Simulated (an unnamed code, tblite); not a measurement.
## A script for CaHCl (GFN2-xTB)

These are simulated results from tblite 0.8.0, not measurements. The cell began as a measured structure and was relaxed with r2SCAN+rVV10 in plane waves (unnamed code). All runs are without spin polarisation.

The symmetry is P4/nmm (No. 129, tetragonal); a = 3.799 Å, c = 6.808 Å in the conventional setting, 16.37 Å³ an atom. Around Ca lie 4 H at 2.31 Å and 5 Cl at 2.89–3.11 Å; around H lie 4 Ca at 2.31 Å and 4 Cl at 3.04 Å; around Cl lie 5 Ca at 2.89–3.11 Å and 4 H at 3.04 Å.

tblite solves periodic systems at the zone centre alone, so the script builds a cluster of 3×3×2 conventional cells (108 atoms), which folds in a coarse mesh of k points.

The script, run.py:

```python
import json
from ase import Atoms
from ase.build import make_supercell
from ase.units import Bohr, GPa, Hartree
from tblite.interface import Calculator

atoms = Atoms(['Ca', 'Ca', 'H', 'H', 'Cl', 'Cl'],
              cell=[[3.79896851, 0.0, 0.0], [0.0, 3.79896851, 0.0], [0.0, 0.0, 6.80764882]],
              scaled_positions=[[0.0, 0.5, 0.193552502], [0.5, 0.0, 0.806447498], [0.0, 0.0, 0.0], [0.5, 0.5, 0.0], [0.0, 0.5, 0.650896628], [0.5, 0.0, 0.349103372]],
              pbc=True)
cluster = make_supercell(atoms, [[3, 0, 0], [0, 3, 0], [0, 0, 2]])
calc = Calculator('GFN2-xTB', cluster.numbers, cluster.positions / Bohr, lattice=cluster.cell[:] / Bohr, periodic=cluster.pbc)
calc.set('temperature', 0.02 / Hartree)
calc.set('max-iter', 150)
res = calc.singlepoint()
levels = res.get('orbital-energies') * Hartree
nv = round(res.get('orbital-occupations').sum() / 2)
cells = len(cluster) // len(atoms)
out = {'energy_per_cell': res.get('energy') * Hartree / cells, 'homo': levels[nv - 1], 'lumo': levels[nv],
       'stress': (-res.get('virial') * Hartree / cluster.get_volume() / GPa).tolist(), 'charges': res.get('charges')[:len(atoms)].tolist(), 'electrons': 2 * nv / cells}
json.dump(out, open('results.json', 'w'))
for key, value in out.items():
    print(key, value)
```

Command: `python run.py`.

Output:

```
------------------------------------------------------------
  cycle        total energy    energy error   density error
------------------------------------------------------------
      1     -191.9363929722  -1.9204206E+02   5.7321874E-01
      2     -199.7388297744  -7.8024368E+00   2.7193255E-01
      3     -195.7082592567   4.0305705E+00   3.7574956E-01
      4     -202.1622265129  -6.4539673E+00   1.4801923E-01
      5     -203.4691955419  -1.3069690E+00   1.1884275E-01
      6     -203.2736905330   1.9550501E-01   1.2230742E-01
      7     -203.5445963468  -2.7090581E-01   8.2440040E-02
      8     -203.5384062728   6.1900740E-03   6.1388489E-02
      9     -203.5456885205  -7.2822477E-03   3.5354614E-02
     10     -203.5466627442  -9.7422365E-04   2.4334908E-02
     11     -203.5487423848  -2.0796406E-03   2.0096912E-02
     12     -203.5550019119  -6.2595271E-03   3.4938327E-02
     13     -203.5591829997  -4.1810877E-03   3.8496250E-02
     14     -203.5596729001  -4.8990047E-04   3.3676562E-02
     15     -203.5583060368   1.3668634E-03   2.3208867E-02
     16     -203.5583709058  -6.4869039E-05   1.4317900E-02
     17     -203.5590257699  -6.5486408E-04   1.0627856E-02
     18     -203.5601839802  -1.1582103E-03   4.5885154E-03
     19     -203.5606945492  -5.1056899E-04   1.6151736E-03
     20     -203.5607730174  -7.8468178E-05   2.8750451E-04
     21     -203.5607726744   3.4302911E-07   2.9217430E-04
     22     -203.5607474029   2.5271449E-05   8.9741745E-04
     23     -203.5607670704  -1.9667492E-05   4.1872950E-04
     24     -203.5607719848  -4.9143999E-06   2.5797008E-04
     25     -203.5607751722  -3.1873656E-06   6.1094996E-05
     26     -203.5607752762  -1.0406319E-07   3.0823146E-05
     27     -203.5607752036   7.2680081E-08   2.6685497E-05
     28     -203.5607750893   1.1422162E-07   4.0831584E-05
     29     -203.5607752029  -1.1356545E-07   3.6757353E-05
     30     -203.5607752593  -5.6406464E-08   1.4995458E-05
------------------------------------------------------------

energy_per_cell -307.73171305557526
homo -11.858622101861808
lumo -11.228716569636475
stress [[-5.877371446088047, -2.3747366706249343e-06, 3.0725661548188956e-06], [-2.3747366705522402e-06, -5.8773714460874364, -3.0725672763176157e-06], [3.0725661547411143e-06, -3.0725672762188423e-06, -8.307062400052338]]
charges [0.5800429288702604, 0.5800364902982966, -0.30744201375440783, -0.3074404852878627, -0.2725969048470089, -0.27259888497125084]
electrons 20.0
```

The cycle table is in hartree for the whole cluster, and the lines after it are in eV (the energy for one cell). The printed stress is in GPa and positive in compression, and the pressure is its mean diagonal.

GFN2-xTB gives a gap of 0.63 eV. On the same cell, plane-wave PBE (unnamed code, 6×6×4 k points and the special points) gives a gap of 3.77 eV and r2SCAN a gap of 4.22 eV; on shared hosts these took about 3.9 and 11 core-seconds on the 6-atom cell. Semilocal gaps usually lie below measured ones. xTB was fitted to molecules, so gaps, charges and pressures of solids can be far off, and the gap also depends on the size of the cluster.

The same script was run on cells scaled at fixed shape and fractional coordinates:

```csv
volume (Å³/atom),energy (meV/atom),"pressure (GPa, positive in compression)",gap (eV)
14.41,-72.5,-4.75,1.46
15.39,-39.2,-6.00,0.99
16.37,0.0,-6.69,0.63
17.36,42.0,-6.96,0.35
18.34,85.0,-6.94,0.13
```

The minimum lies beyond the smallest of these volumes.

xTB was fitted mostly to molecules, and a small cluster samples few k points, so gaps, pressures and kinks along a curve can be far from a solid's.
